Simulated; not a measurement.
# Si: what changed settings do, part 2 of 2

Aim: change settings of a sound input for Si at random, sound and unsound, see how each run ends, and step back from each failure until it runs.

DFT PBE, scalar-relativistic, plane waves, PAW for the reference; the trials change it, as their inputs show. Earlier steps stand in the parts before.

These settings were drawn at random to show what each does; none of the numbers is a converged property of the crystal.

The input of step 2, to which the differences refer:

```yaml
crystal:
  lattice:
    - [0.0, 2.7218511865, 2.7218511865]
    - [2.7218511865, 0.0, 2.7218511865]
    - [2.7218511865, 2.7218511865, 0.0]
  atoms:
    - { symbol: Si, position: [0.25, 0.25, 0.25] }
    - { symbol: Si, position: [0.0, 0.0, 0.0] }
basis:
  ecutwfc: 420
kpoints:
  mp_grid: { grid: [8, 8, 8] }
hamiltonian:
  xc: pbe
scf:
  occupations: { method: gaussian, width: 0.1 }
output:
  forces: true
  stress: true
  eigenvalues: true
```

## Step 7: Trial 4

input.yaml

```yaml
crystal:
  lattice:
    - [0.0, 2.6952814378, 2.6952814378]
    - [2.6952814378, 0.0, 2.6952814378]
    - [2.6952814378, 2.6952814378, 0.0]
  atoms:
    - { symbol: Si, position: [0.25, 0.25, 0.25] }
    - { symbol: Si, position: [0.0, 0.0, 0.0] }
basis:
  ecutwfc: 420
  ecutrho_ratio: 4
kpoints:
  mp_grid: { grid: [8, 8, 8] }
hamiltonian:
  xc: pbe
scf:
  occupations: { method: gaussian, width: 0.1 }
output:
  forces: true
  stress: true
  eigenvalues: true
relax:
  adjacent_minimum: "off"
  f_tol: 0.02
  max_steps: 10
  cell: { fix: [volume] }
```

Started as:

```bash
> dft run input.yaml --threads 1 --pin off --max-ram 1331MiB --backend cpu --events-out ev --progress --plain --runs-dir out
```

Output:

```text
Error: inconsistent input (relax.cell.fix, crystal.symmetry): fixing [volume] (`angles` and `shape` written out) leaves nothing of the cell free to relax: remove `relax.cell` for a fixed-cell relaxation, or fix less. These quantities alone would leave part of the cell free, but the crystal's symmetry holds that part; under `crystal.symmetry.detect: false` it is free to relax, which serves a start that departs from that symmetry: one that keeps it exactly pays for more k-points and feels next to no stress along that part
```

Run time: 0.06 s. Hardware: 1 thread of Arm Neoverse N1, shared host; peak memory 0.1 GiB.

The program refuses the input.

## Step 8: Trial 4, with the structure set back

Edit input.yaml of step 7 so:

```diff
@@ -2,5 +2,5 @@
   lattice:
-    - [0.0, 2.6952814378, 2.6952814378]
-    - [2.6952814378, 0.0, 2.6952814378]
-    - [2.6952814378, 2.6952814378, 0.0]
+    - [0.0, 2.7218511865, 2.7218511865]
+    - [2.7218511865, 0.0, 2.7218511865]
+    - [2.7218511865, 2.7218511865, 0.0]
   atoms:
```

Started as:

```bash
> dft run input.yaml --threads 1 --pin off --max-ram 1331MiB --backend cpu --events-out ev --progress --plain --runs-dir out
```

Output:

```text
Error: inconsistent input (relax.cell.fix, crystal.symmetry): fixing [volume] (`angles` and `shape` written out) leaves nothing of the cell free to relax: remove `relax.cell` for a fixed-cell relaxation, or fix less. These quantities alone would leave part of the cell free, but the crystal's symmetry holds that part; under `crystal.symmetry.detect: false` it is free to relax, which serves a start that departs from that symmetry: one that keeps it exactly pays for more k-points and feels next to no stress along that part
```

It took 0.06 s on 1 thread of Arm Neoverse N1, shared host; peak memory 0.1 GiB.

The program refuses the input.

## Step 9: Trial 4, with the task set back

Edit input.yaml of step 8 so:

```diff
@@ -21,6 +21 @@
   eigenvalues: true
-relax:
-  adjacent_minimum: "off"
-  f_tol: 0.02
-  max_steps: 10
-  cell: { fix: [volume] }
```

Started as:

```bash
> dft run input.yaml --threads 1 --pin off --max-ram 1331MiB --backend cpu --events-out ev --progress --plain --runs-dir out
```

Output, cut to the lines that bear on the results:

```text
Warning: RAYON_NUM_THREADS=1 ignored (pool sized by the plan → 1); use --threads N
[...]
Pseudopotentials: kind: paw
Pseudopotential: Si, paw, valence charge 4, recommended cutoff 420 eV (normal), Si.paw
Functional definition: PBE
[...]
Crystal: 2 atoms, lattice volume = 40.330 Å³
Basis set: ecut = 420 eV, 749 PW (Γ), exchange–correlation on 54×54×54 points (8 copies of the dense FFT grid, shifted against one another)
Bands: 8, of which v1, the nominal top of the filled ones, is band 4 counted from 1 (3 counted from 0)
Symmetry: 48 space group operations
Space group: Fd-3m (ITA 227), of the structure as read, at distance tolerance 3.4e-5 Å
k-points: 29 of 512
[...]
SCF iter   1: F=—  HF=-1271.613650 eV  |F-HF|=—  |Δ(HF+E_count)|=         —  Δρ=1.14e-3  dr2=2.87e-4  ethr=1.77e-3  ⟨swp⟩=5.6  Hψ=1966  notcnv=0
[...]
SCF iter   6: F=-1271.614036 eV  HF=-1271.614036 eV  |F-HF|=3.41e-12  |Δ(HF+E_count)|=  7.74e-10  Δρ=2.74e-7  dr2=1.97e-11  ethr=1.14e-11  ⟨swp⟩=1.0  Hψ=712  notcnv=0
[...]
SCF converged after 6 iterations
Free energy (F): -1271.614036 eV
[...]
E sigma→0 (E₀):  -1271.614036 eV
Entropy (-TS):   -0.000000 eV (-0.000 meV/atom)
Fermi energy:    6.463108 eV
[...]
--- Forces (eV/Å), atoms counted from 1 ---
  atom   1  Si    -0.00000000    -0.00000000    -0.00000000
  atom   2  Si    -0.00000000    -0.00000000    -0.00000000
[...]
--- Stress (GPa, compression-positive) ---
        1.342896       0.000000      -0.000000
        0.000000       1.342896      -0.000000
        0.000000      -0.000000       1.342896
  P = ⅓ Tr σ = 1.3429 GPa (13.429 kbar)
--- Band table (eV; the first three rows and the last of 29) ---
  k-point 0: bands = ["-5.7567", "6.1558", "6.1558", "6.1558", "8.7131", "8.7131", "8.7131", "9.4376"]
[...]
```

Run time: 1.3 s. Hardware: 1 thread of Arm Neoverse N1, shared host; peak memory 0.27 GiB.

The run converges in 6 SCF iterations on 29 irreducible k-points: the reference's energy to 0.01 meV per atom, pressure 1.34 GPa, gap between the k-points 0.63 eV.

## Step 10: Trial 5

input.yaml

```yaml
crystal:
  lattice:
    - [0.1971576021, 2.773708061, 2.9802270874]
    - [2.829035776, 0.1334160237, 3.0439686659]
    - [2.8227889134, 2.8312027768, 0.1396628863]
  atoms:
    - { symbol: Si, position: [0.25, 0.25, 0.25] }
    - { symbol: Si, position: [0.0, 0.0, 0.0] }
basis:
  ecutwfc: 420
kpoints:
  mp_grid: { kspacing: 1.3 }
hamiltonian:
  xc: pbe
  dispersion: d3bjatm
scf:
  occupations: { method: gaussian, width: 0.1 }
output:
  forces: true
  stress: true
  eigenvalues: true
```

Started as:

```bash
> dft run input.yaml --threads 1 --pin off --max-ram 1331MiB --backend cpu --events-out ev --progress --plain --runs-dir out
```

Output, cut to the lines that bear on the results:

```text
[...]
SCF converged after 7 iterations
Free energy (F): -1269.551009 eV
[...]
E sigma→0 (E₀):  -1269.544098 eV
Entropy (-TS):   -0.013821 eV (-6.911 meV/atom)
Fermi energy:    5.849136 eV
[...]
--- Forces (eV/Å), atoms counted from 1 ---
  atom   1  Si     0.00367328    -0.69585796    -0.81812272
  atom   2  Si    -0.00367328     0.69585796     0.81812272
[...]
--- Stress (GPa, compression-positive) ---
        3.021717      -6.004707      -4.966829
       -6.004707       0.766629      -1.579549
       -4.966828      -1.579548      -4.533804
  P = ⅓ Tr σ = -0.2485 GPa (-2.485 kbar)
--- Band table (eV; the first three rows and the last of 8) ---
  k-point 0: bands = ["-5.8893", "5.1741", "5.6315", "5.8303", "6.6514", "8.0983", "8.2129", "8.9828"]
[...]
```

Wall time 0.97 s (1 thread of Arm Neoverse N1, shared host); peak memory 0.26 GiB.

The run converges in 7 SCF iterations on 8 irreducible k-points: pressure -0.25 GPa, largest force 1.074 eV/Å, gap between the k-points 0.04 eV.

## Step 11: Trial 6

Edit input.yaml of step 2 so:

```diff
@@ -8,4 +8,3 @@
     - { symbol: Si, position: [0.0, 0.0, 0.0] }
-basis:
-  ecutwfc: 420
+basis: {}
 kpoints:
@@ -14,4 +13,8 @@
   xc: pbe
+  hubbard:
+    sites: [{ species: Si, l: g, u_eff: 5.0 }]
+    projectors: ortho-atomic
 scf:
   occupations: { method: gaussian, width: 0.1 }
+  max_iter: 88
 output:
```

Started as:

```bash
> dft run input.yaml --threads 1 --pin off --max-ram 1331MiB --backend cpu --events-out ev --progress --plain --runs-dir out
```

Output:

```text
Error: YAML parse error: error: line 15 column 5: hamiltonian.hubbard: unknown variant `g`, expected one of `s`, `p`, `d`, `f`
  --> <input>:15:5
   |
13 |   xc: pbe
14 |   hubbard:
15 |     sites: [{ species: Si, l: g, u_eff: 5.0 }]
   |     ^ hamiltonian.hubbard: unknown variant `g`, expected one of `s`, `p`, `d`, `f`
16 |     projectors: ortho-atomic
17 | scf:
   |
```

Run time: 0.02 s. Hardware: 1 thread of Arm Neoverse N1, shared host; peak memory 0.05 GiB.

The program refuses the input.

## Step 12: Trial 6, with the Hubbard term set back

Edit input.yaml of step 11 so:

```diff
@@ -13,5 +13,2 @@
   xc: pbe
-  hubbard:
-    sites: [{ species: Si, l: g, u_eff: 5.0 }]
-    projectors: ortho-atomic
 scf:
```

Started as:

```bash
> dft run input.yaml --threads 1 --pin off --max-ram 1331MiB --backend cpu --events-out ev --progress --plain --runs-dir out
```

Output, cut to the lines that bear on the results:

```text
Warning: RAYON_NUM_THREADS=1 ignored (pool sized by the plan → 1); use --threads N
[...]
Pseudopotentials: kind: paw
Pseudopotential: Si, paw, valence charge 4, recommended cutoff 420 eV (normal), Si.paw
Functional definition: PBE
[...]
Crystal: 2 atoms, lattice volume = 40.330 Å³
Basis set: ecut = 420 eV, 749 PW (Γ), exchange–correlation on 54×54×54 points (8 copies of the dense FFT grid, shifted against one another)
Bands: 8, of which v1, the nominal top of the filled ones, is band 4 counted from 1 (3 counted from 0)
Symmetry: 48 space group operations
Space group: Fd-3m (ITA 227), of the structure as read, at distance tolerance 3.4e-5 Å
k-points: 29 of 512
[...]
SCF iter   1: F=—  HF=-1271.613650 eV  |F-HF|=—  |Δ(HF+E_count)|=         —  Δρ=1.14e-3  dr2=2.87e-4  ethr=1.77e-3  ⟨swp⟩=5.6  Hψ=1966  notcnv=0
[...]
SCF iter   6: F=-1271.614036 eV  HF=-1271.614036 eV  |F-HF|=3.41e-12  |Δ(HF+E_count)|=  7.74e-10  Δρ=2.74e-7  dr2=1.97e-11  ethr=1.14e-11  ⟨swp⟩=1.0  Hψ=712  notcnv=0
[...]
SCF converged after 6 iterations
Free energy (F): -1271.614036 eV
[...]
E sigma→0 (E₀):  -1271.614036 eV
Entropy (-TS):   -0.000000 eV (-0.000 meV/atom)
Fermi energy:    6.463108 eV
[...]
--- Forces (eV/Å), atoms counted from 1 ---
  atom   1  Si    -0.00000000    -0.00000000    -0.00000000
  atom   2  Si    -0.00000000    -0.00000000    -0.00000000
[...]
--- Stress (GPa, compression-positive) ---
        1.342896       0.000000      -0.000000
        0.000000       1.342896      -0.000000
        0.000000      -0.000000       1.342896
  P = ⅓ Tr σ = 1.3429 GPa (13.429 kbar)
--- Band table (eV; the first three rows and the last of 29) ---
  k-point 0: bands = ["-5.7567", "6.1558", "6.1558", "6.1558", "8.7131", "8.7131", "8.7131", "9.4376"]
[...]
```

Run time: 1.3 s. Hardware: 1 thread of Arm Neoverse N1, shared host; peak memory 0.27 GiB.

The run converges in 6 SCF iterations on 29 irreducible k-points: the reference's energy to 0.01 meV per atom, pressure 1.34 GPa, gap between the k-points 0.63 eV.

## Step 13: Summary of the trials

The summary covers parts 1 to 2.

| trial | keys drawn | first outcome | set back | last run, energy against the reference (per atom) | its CPU time |
| --- | --- | --- | --- | --- | --- |
| 1 | the charge, the k-points | converged | none | n/a | 0.76 s |
| 2 | the structure, the dispersion correction, the k-points, the solver, the spin settings | converged | none | n/a | 5 s |
| 3 | the dispersion correction, the k-points, the occupations, the solver | refused | the dispersion correction | 559 meV | 0.56 s |
| 4 | the structure, the density cutoff, the task | refused | the structure, the task | 0.00 meV | 1.3 s |
| 5 | the structure, the dispersion correction, the k-points | converged | none | n/a | 0.95 s |
| 6 | the Hubbard term, the wavefunction cutoff | refused | the Hubbard term | 0.00 meV | 1.2 s |

Of the 6 drawn inputs in this table 3 converged at once. Energies (at zero smearing) are compared only where functional, U, dispersion, potentials, charge, fields and number of atoms are the reference's. These settings were drawn at random to show what each does; none of the numbers is a converged property of the crystal.
